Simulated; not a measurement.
**SbPt: do energies and stresses tell the same story?**

Method: DFT PBEsol, scalar-relativistic, plane waves, PAW.

Settings: cutoff 420 eV, Γ-centred mesh 12×12×8 on the computed 4-atom cell, Gaussian smearing of 0.10 eV; no spin polarisation.

Relaxed cell: P6_3/mmc, a = 4.171 Å, b = 4.171 Å, c = 5.468 Å, α = 90.00°, β = 90.00°, γ = 120.00°, 4 atoms in the primitive cell. Whether it is the stable form of this composition wasn't checked.

Energies at zero smearing and pressures from the stress tensor, at volumes with shape and atoms relaxed:
```
V (Å³/atom) E − E(first) (meV/atom) P (GPa)
     18.124                     0.00    24.89
     18.742                   -80.12    16.86
     19.360                  -131.78    10.17
     19.978                  -159.90     4.62
     20.596                  -168.42    -0.01
     21.213                  -160.58    -3.86
     21.831                  -139.20    -7.06
     22.655                   -93.68   -10.49
```

Q: Check P = −dE/dV between neighbouring volumes, and get the bulk modulus from the pressures alone.

A: With 1 eV/Å³ = 160.2 GPa:
| middle V (Å³/atom) | −ΔE/ΔV (GPa) | mean P (GPa) |
| --- | --- | --- |
| 18.433 | 20.775 | 20.874 |
| 19.051 | 13.395 | 13.515 |
| 19.669 | 7.291 | 7.395 |
| 20.287 | 2.211 | 2.305 |
| 20.904 | -2.034 | -1.936 |
| 21.522 | -5.545 | -5.461 |
| 22.243 | -8.853 | -8.776 |

The two differ by 0.12 GPa at most. The mean of two end pressures misses the average over a step by about ΔV² P″/12, up to 0.12 GPa here; with that taken off 0.04 GPa remains. The stress is the derivative of the free energy, not of the energy at zero smearing, and with free energies 0.01 GPa remains. Around V = 20.596 Å³/atom, the two neighbours give B = −V ΔP/ΔV = 20.596 × 8.48 / 1.236 = 141.4 GPa, against B0 = 140.6 GPa from the Birch–Murnaghan fit of the energies.

Spin–orbit coupling is left out, which can shift energies with elements as heavy as these.

Cost: 9 runs of about 10 core-minutes in all, on Arm Neoverse V1 (shared hosts).